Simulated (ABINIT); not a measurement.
# HfS2 (P-3m1) in ABINIT: convergence with k mesh

Aim: find how far k mesh must go before the results for HfS2 settle, at PBE. This setting moves, with any that are tied to it; all else stays.

All numbers are computed with ABINIT 10.8.3 (patched build); they aren't measurements. Logs are shortened: lines on timing, memory, paths and dates and some standing lists are left out, and cuts for length are marked. The log counts tension as positive stress, the text compression.

## Step 1: The crystal as given

Symmetry: P-3m1, No. 164, trigonal system. The conventional cell has a = 3.640 Å, b = 3.640 Å, c = 6.056 Å, α = 90.00°, β = 90.00°, γ = 120.00°. Hf (site symmetry -3m) has 6 S at 2.54 Å as nearest neighbours. Around S (site symmetry 3m) lie 3 Hf at 2.54 Å.

The cell is a database's computed one.

## Step 2: With k mesh 2 × 2 × 1

File run.abi:

```
# Pseudopotentials
pp_dirpath "./"
pseudos "Hf.upf, S.upf"

# Structure
acell 3*1.0 Angstrom
rprim
     3.6396641800     0.0000000000     0.0000000000
    -1.8198320900     3.1520416411     0.0000000000
     0.0000000000     0.0000000000     6.0555624700
ntypat 2
znucl 72 16
natom 3
typat 1 2 2
xred
     0.0000000000     0.0000000000     0.0000000000
     0.3333333333     0.6666666667     0.2360479500
     0.6666666667     0.3333333333     0.7639520500

# Plane-wave basis
ecut 29.0

# k points
kptopt 1
ngkpt 2 2 1
nshiftk 1
shiftk 0.0 0.0 0.0

# Exchange and correlation
ixc 11

# Bands and occupations
nband 16
occopt 7
tsmear 0.1 eV

# SCF cycle
nstep 100
tolvrs 1.0e-10

# Output
iomode 3
prtwf 0
prtden 0
prteig 0
prtebands 0
enunit 1
```

Potentials or basis: PseudoDojo NC SR PBE v0.4.1 standard.

Command:

```console
abinit run.abi > log 2>&1
```

run.abo:

```text
.Version 10.8.3 of ABINIT
 Symmetries : space group P-3 m 1 (#164); Bravais hP (primitive hexag.)
================================================================================
 Values of the parameters that define the memory need of the present run
     intxc =       0    ionmov =       0      iscf =       7    lmnmax =       8
     lnmax =       8     mgfft =      60  mpssoang =       4    mqgrid =    3001
     natom =       3  nloc_mem =       1    nspden =       1   nspinor =       1
    nsppol =       1      nsym =      12    n1xccc =    2501    ntypat =       2
    occopt =       7   xclevel =       2
       mpw =        1749          nfft =       77760          nkpt =           2
================================================================================
================================================================================

--------------------------------------------------------------------------------
------------- Echo of variables that govern the present computation ------------
--------------------------------------------------------------------------------
 -outvars: echo values of preprocessed input variables --------
            acell      1.8897261259E+00  1.8897261259E+00  1.8897261259E+00 Bohr
              amu      1.78490000E+02  3.20660000E+01
             ecut      2.90000000E+01 Hartree
           enunit           1
              ixc          11
         kptrlatt        2    0    0      0    2    0      0    0    1
          kptrlen      1.14433546E+01
            natom           3
            nband          16
            ngfft          36      36      60
             nkpt           2
            nstep         100
             nsym          12
           ntypat           2
           occopt           7
           prtden           0
        prtebands           0
           prteig           0
            prtwf           0
            rprim      3.6396641800E+00  0.0000000000E+00  0.0000000000E+00
                      -1.8198320900E+00  3.1520416411E+00  0.0000000000E+00
                       0.0000000000E+00  0.0000000000E+00  6.0555624700E+00
          spgroup         164
           tolvrs      1.00000000E-10
           tsmear      3.67493222E-03 Hartree
            typat      1  2  2
           xangst      0.0000000000E+00  0.0000000000E+00  0.0000000000E+00
                      -4.5901713174E-16  2.1013610941E+00  1.4294031071E+00
                       1.8198320900E+00  1.0506805470E+00  4.6261593629E+00
            xcart      0.0000000000E+00  0.0000000000E+00  0.0000000000E+00
                      -8.6741666610E-16  3.9709969594E+00  2.7011803960E+00
                       3.4389842452E+00  1.9854984797E+00  8.7421742106E+00
             xred      0.0000000000E+00  0.0000000000E+00  0.0000000000E+00
                       3.3333333333E-01  6.6666666667E-01  2.3604795000E-01
                       6.6666666667E-01  3.3333333333E-01  7.6395205000E-01
            znucl       72.00000   16.00000

================================================================================

 chkinp: Checking input parameters for consistency.

================================================================================
== DATASET  1 ==================================================================
[... 100 lines left out ...]

 ----iterations are completed or convergence reached----

 Mean square residual over all n,k,spin=   44.635E-08; max=  94.859E-07
 reduced coordinates (array xred) for    3 atoms
       0.000000000000      0.000000000000      0.000000000000
       0.333333333333      0.666666666667      0.236047950000
       0.666666666667      0.333333333333      0.763952050000
 rms dE/dt=  2.4222E-02; max dE/dt=  5.1382E-02; dE/dt below (all hartree)
    1       0.000000000000      0.000000000000      0.000000000000
    2       0.000000000000      0.000000000000      0.051381815766
    3       0.000000000000      0.000000000000     -0.051381815766

 cartesian coordinates (angstrom) at end:
    1      0.00000000000000     0.00000000000000     0.00000000000000
    2     -0.00000000000000     2.10136109406667     1.42940310714044
    3      1.81983209000000     1.05068054703333     4.62615936285956

 cartesian forces (hartree/bohr) at end:
    1      0.00000000000000     0.00000000000000    -0.00000000000000
    2      0.00000000000000    -0.00000000000000    -0.00449010080808
    3     -0.00000000000000    -0.00000000000000     0.00449010080808
 frms,max,avg= 2.1166538E-03 4.4901008E-03   0.000E+00  0.000E+00  0.000E+00 h/b

 cartesian forces (eV/Angstrom) at end:
    1      0.00000000000000     0.00000000000000    -0.00000000000000
    2      0.00000000000000    -0.00000000000000    -0.23089026688496
    3     -0.00000000000000    -0.00000000000000     0.23089026688496
 frms,max,avg= 1.0884272E-01 2.3089027E-01   0.000E+00  0.000E+00  0.000E+00 e/A
 length scales=  1.889726125908  1.889726125908  1.889726125908 bohr
              =  1.000000000000  1.000000000000  1.000000000000 angstroms
 Fermi (or HOMO) energy (eV) =   5.02950   Average Vxc (eV)=  -9.59982
 Eigenvalues (   eV  ) for nkpt=   2  k points:
 kpt#   1, nband= 16, wtk=  0.25000, kpt=  0.0000  0.0000  0.0000 (reduced coord)
 -57.90862  -26.59095  -26.38575  -26.38575   -8.45284   -6.78087   -0.08561    1.69698
   1.69698    4.48370    4.49634    4.49634    6.32322    6.32322    6.98374    9.98249
 prteigrs : prtvol=0 or 1, do not print more k-points.

--- !EnergyTerms
iteration_state     : {dtset: 1, }
comment             : Components of total free energy in Hartree
kinetic             :  2.21836524563307E+01
hartree             :  1.85006410343636E+01
xc                  : -2.06437435140757E+01
Ewald energy        : -4.65583702050105E+01
psp_core            :  2.04671576429059E+00
local_psp           : -5.99301187250343E+01
non_local_psp       :  5.77573163761451E+00
internal            : -7.86254915515212E+01
'-kT*entropy'       : -5.36580642960739E-16
total_energy        : -7.86254915515212E+01
total_energy_eV     : -2.13950861938856E+03
band_energy         : -1.02099743852401E+01
...

 Cartesian components of stress tensor (hartree/bohr^3)
  sigma(1 1)= -2.48006591E-04  sigma(3 2)=  0.00000000E+00
  sigma(2 2)= -2.48006591E-04  sigma(3 1)=  0.00000000E+00
  sigma(3 3)=  9.32886076E-05  sigma(2 1)=  0.00000000E+00

-Cartesian components of stress tensor (GPa)         [Pressure=  3.9495E+00 GPa]
- sigma(1 1)= -7.29660583E+00  sigma(3 2)=  0.00000000E+00
- sigma(2 2)= -7.29660583E+00  sigma(3 1)=  0.00000000E+00
- sigma(3 3)=  2.74464559E+00  sigma(2 1)=  0.00000000E+00

== END DATASET(S) ==============================================================
================================================================================

 -outvars: echo values of variables after computation  --------
            acell      1.8897261259E+00  1.8897261259E+00  1.8897261259E+00 Bohr
           etotal     -7.8625491552E+01
            fcart      2.6099229997E-29  1.3561557718E-28 -0.0000000000E+00
                       2.6099229997E-29 -4.5205192393E-29 -4.4901008081E-03
                      -5.2198459994E-29 -9.0410384786E-29  4.4901008081E-03
            rprim      3.6396641800E+00  0.0000000000E+00  0.0000000000E+00
                      -1.8198320900E+00  3.1520416411E+00  0.0000000000E+00
                       0.0000000000E+00  0.0000000000E+00  6.0555624700E+00
           strten     -2.4800659143E-04 -2.4800659137E-04  9.3288607579E-05
                       0.0000000000E+00  0.0000000000E+00  0.0000000000E+00
           xangst      0.0000000000E+00  0.0000000000E+00  0.0000000000E+00
                      -4.5901713174E-16  2.1013610941E+00  1.4294031071E+00
                       1.8198320900E+00  1.0506805470E+00  4.6261593629E+00
             xred      0.0000000000E+00  0.0000000000E+00  0.0000000000E+00
                       3.3333333333E-01  6.6666666667E-01  2.3604795000E-01
                       6.6666666667E-01  3.3333333333E-01  7.6395205000E-01
 Calculation completed.
```

Run time: 4.6 s. Hardware: 1 thread of Arm Neoverse V1, shared host; peak memory 0.07 GiB.

Results:

```
Free energy                                           : -2139.5086 eV
Pressure                                              : 3.9 GPa
Largest force                                         : 0.231 eV/Å
Band gap on the k mesh                                : 1.18 eV, indirect (least direct gap 1.83 eV)
Valence electrons inside the program's atomic spheres : Hf 8.30; S 3.98
```

## Step 3: With k mesh 2 × 2 × 2

run.abi, as its differences from that of step 2:

```diff
@@ -24,3 +24,3 @@
 kptopt 1
-ngkpt 2 2 1
+ngkpt 2 2 2
 nshiftk 1
```

Potentials or basis: PseudoDojo NC SR PBE v0.4.1 standard.

Command:

```console
abinit run.abi > log 2>&1
```

Wall time 7 s (1 thread of Arm Neoverse V1, shared host); peak memory 0.07 GiB.

The run converged. Its results:

```
Free energy                                           : -2139.3573 eV
Pressure                                              : 5.3 GPa
Largest force                                         : 0.292 eV/Å
Band gap on the k mesh                                : 1.01 eV, indirect (least direct gap 1.81 eV)
Valence electrons inside the program's atomic spheres : Hf 8.30; S 3.99
```

## Step 4: With k mesh 4 × 4 × 2

run.abi, as its differences from that of step 3:

```diff
@@ -24,3 +24,3 @@
 kptopt 1
-ngkpt 2 2 2
+ngkpt 4 4 2
 nshiftk 1
```

Command:

```console
abinit run.abi > log 2>&1
```

Run time: 16 s. Hardware: 1 thread of Arm Neoverse V1, shared host; peak memory 0.08 GiB.

The run converged. Its results:

```
Free energy                                           : -2140.3776 eV
Pressure                                              : 2.1 GPa
Largest force                                         : 0.168 eV/Å
Band gap on the k mesh                                : 1.21 eV, indirect (least direct gap 2.05 eV)
Valence electrons inside the program's atomic spheres : Hf 8.33; S 3.95
```

## Step 5: With k mesh 5 × 5 × 3

run.abi, as its differences from that of step 4:

```diff
@@ -24,3 +24,3 @@
 kptopt 1
-ngkpt 4 4 2
+ngkpt 5 5 3
 nshiftk 1
```

Command:

```console
abinit run.abi > log 2>&1
```

Wall time 28 s (1 thread of Arm Neoverse V1, shared host); peak memory 0.08 GiB.

It converged, with:

- Free energy: -2140.4280 eV
- Pressure: 1.9 GPa
- Largest force: 0.181 eV/Å
- Band gap on the k mesh: 1.31 eV, indirect (least direct gap 2.00 eV)
- Valence electrons inside the program's atomic spheres: Hf 8.33; S 3.95

## Step 6: With k mesh 6 × 6 × 4

run.abi, as its differences from that of step 5:

```diff
@@ -24,3 +24,3 @@
 kptopt 1
-ngkpt 5 5 3
+ngkpt 6 6 4
 nshiftk 1
```

Potentials or basis: PseudoDojo NC SR PBE v0.4.1 standard.

Command:

```console
abinit run.abi > log 2>&1
```

It took 53 s on 1 thread of Arm Neoverse V1, shared host; peak memory 0.09 GiB.

The run converged. Its results:

* Free energy: -2140.4454 eV
* Pressure: 1.8 GPa
* Largest force: 0.189 eV/Å
* Band gap on the k mesh: 1.24 eV, indirect (least direct gap 2.00 eV)
* Valence electrons inside the program's atomic spheres: Hf 8.33; S 3.95

## Step 7: With k mesh 7 × 7 × 4

run.abi, as its differences from that of step 6:

```diff
@@ -24,3 +24,3 @@
 kptopt 1
-ngkpt 6 6 4
+ngkpt 7 7 4
 nshiftk 1
```

Command:

```console
abinit run.abi > log 2>&1
```

Wall time 62 s (1 thread of Arm Neoverse V1, shared host); peak memory 0.1 GiB.

Results (log left out):

- Free energy: -2140.4516 eV
- Pressure: 1.7 GPa
- Largest force: 0.193 eV/Å
- Band gap on the k mesh: 1.26 eV, indirect (least direct gap 1.94 eV)
- Valence electrons inside the program's atomic spheres: Hf 8.33; S 3.95

## Step 8: With k mesh 8 × 8 × 5

run.abi, as its differences from that of step 7:

```diff
@@ -24,3 +24,3 @@
 kptopt 1
-ngkpt 7 7 4
+ngkpt 8 8 5
 nshiftk 1
```

Command:

```console
abinit run.abi > log 2>&1
```

Wall time 88 s (1 thread of Arm Neoverse V1, shared host); peak memory 0.11 GiB.

It converged, with:

```
Free energy                                           : -2140.4539 eV
Pressure                                              : 1.7 GPa
Largest force                                         : 0.195 eV/Å
Band gap on the k mesh                                : 1.23 eV, indirect (least direct gap 1.94 eV)
Valence electrons inside the program's atomic spheres : Hf 8.33; S 3.95
```

## Step 9: With k mesh 10 × 10 × 6

run.abi, as its differences from that of step 8:

```diff
@@ -24,3 +24,3 @@
 kptopt 1
-ngkpt 8 8 5
+ngkpt 10 10 6
 nshiftk 1
```

Potentials or basis: PseudoDojo NC SR PBE v0.4.1 standard.

Command:

```console
abinit run.abi > log 2>&1
```

Wall time 2.6 min (1 thread of Arm Neoverse V1, shared host); peak memory 0.13 GiB.

It converged, with:

| Quantity | Value |
| --- | --- |
| Free energy | -2140.4553 eV |
| Pressure | 1.7 GPa |
| Largest force | 0.197 eV/Å |
| Band gap on the k mesh | 1.21 eV, indirect (least direct gap 1.99 eV) |
| Valence electrons inside the program's atomic spheres | Hf 8.33; S 3.95 |

## Step 10: With k mesh 12 × 12 × 8

run.abi, as its differences from that of step 9:

```diff
@@ -24,3 +24,3 @@
 kptopt 1
-ngkpt 10 10 6
+ngkpt 12 12 8
 nshiftk 1
```

Command:

```console
abinit run.abi > log 2>&1
```

Run time: 4.8 min. Hardware: 1 thread of Arm Neoverse V1, shared host; peak memory 0.19 GiB.

It converged, with:

```
Free energy                                           : -2140.4555 eV
Pressure                                              : 1.7 GPa
Largest force                                         : 0.197 eV/Å
Band gap on the k mesh                                : 1.22 eV, indirect (least direct gap 1.96 eV)
Valence electrons inside the program's atomic spheres : Hf 8.33; S 3.95
```

## Step 11: The series at a glance

| k mesh | energy less the tightest run, at zero smearing (meV/atom) | pressure (GPa) | largest force (eV/Å) | gap on the mesh (eV) | SCF cycles | CPU time (s) | peak memory (GiB) |
| --- | --- | --- | --- | --- | --- | --- | --- |
| 2 × 2 × 1 | 315.62 | 3.95 | 0.231 | 1.175 | 11 | 4.6 | 0.07 |
| 2 × 2 × 2 | 366.06 | 5.27 | 0.292 | 1.011 | 11 | 7 | 0.07 |
| 4 × 4 × 2 | 25.96 | 2.11 | 0.168 | 1.213 | 11 | 16 | 0.08 |
| 5 × 5 × 3 | 9.17 | 1.88 | 0.181 | 1.312 | 11 | 28 | 0.08 |
| 6 × 6 × 4 | 3.36 | 1.79 | 0.189 | 1.239 | 11 | 53 | 0.09 |
| 7 × 7 × 4 | 1.31 | 1.75 | 0.193 | 1.256 | 11 | 62 | 0.1 |
| 8 × 8 × 5 | 0.52 | 1.73 | 0.195 | 1.228 | 11 | 88 | 0.11 |
| 10 × 10 × 6 | 0.08 | 1.72 | 0.197 | 1.211 | 11 | 160 | 0.13 |
| 12 × 12 × 8 | 0.00 | 1.71 | 0.197 | 1.215 | 11 | 290 | 0.19 |

Against the tightest run, the energy stays within 1 meV/atom from 8 × 8 × 5 on; the pressure stays within 0.1 GPa from 6 × 6 × 4 on; the largest force stays within 0.005 eV/Å from 7 × 7 × 4 on; the gap on the mesh stays within 0.01 eV from 10 × 10 × 6 on. Meshes of other sizes hit other points, so gaps and Fermi surfaces needn't settle smoothly. The tightest run that finished is the yardstick and may itself not be fully converged.

Caveats: spin-orbit coupling is left out, which moves the levels of the heavy elements; this functional lacks dispersion, which binds the layers, so the pressure and a relaxed spacing across them are unreliable.
